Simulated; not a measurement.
Crystal: TiNi.

```
CELL_PARAMETERS angstrom
2.98807 0.00000 0.00000
0.00000 2.98807 0.00000
0.00000 0.00000 2.98807
ATOMIC_POSITIONS crystal
Ni 0.00000 0.00000 0.00000
Ti 0.50000 0.50000 0.50000
```

The cell comes from a database or a generator and needn't be the stable form of this composition.

Base run:

- Program: an electronic-structure code
- Functional: PBE
- Potentials or basis: built-in PAW
- Cutoff: 420 eV (not typed: the program's choice for these potentials)
- k mesh: 9 × 9 × 9
- Occupations: fermi-dirac, width 0.05 eV
- Spin: collinear spin, ferromagnetic start
- Starting moments: [1.0, 1.0] μB

Its results: band gap on the k mesh none (metal or under the smearing width); pressure 3.8 GPa; net moment 0.00 μB per cell.

**Question.** The run is repeated on the same cell with these changes: functional from PBE to LDA. What comes out?

**Answer.** Band gap on the k mesh none (metal or under the smearing width); pressure -8.7 GPa; net moment 0.00 μB per cell.

LDA binds more tightly than PBE, so the same cell stands under less pressure.

Caveats: the starting moments weren't kept; the PAW data sets come from PBE, with cores solved anew for the run's functional, which leaves a small shift of forces and pressure (some runs).

Wall times with 2 atoms in the input: LDA band structure, 1.6 s; PBE band structure, 1.6 s. They ran on 2 threads of AMD EPYC 9R45 (Zen 5). The times give a sense of scale, and aren't a controlled comparison. The hosts were shared with other jobs. The program was a development build.
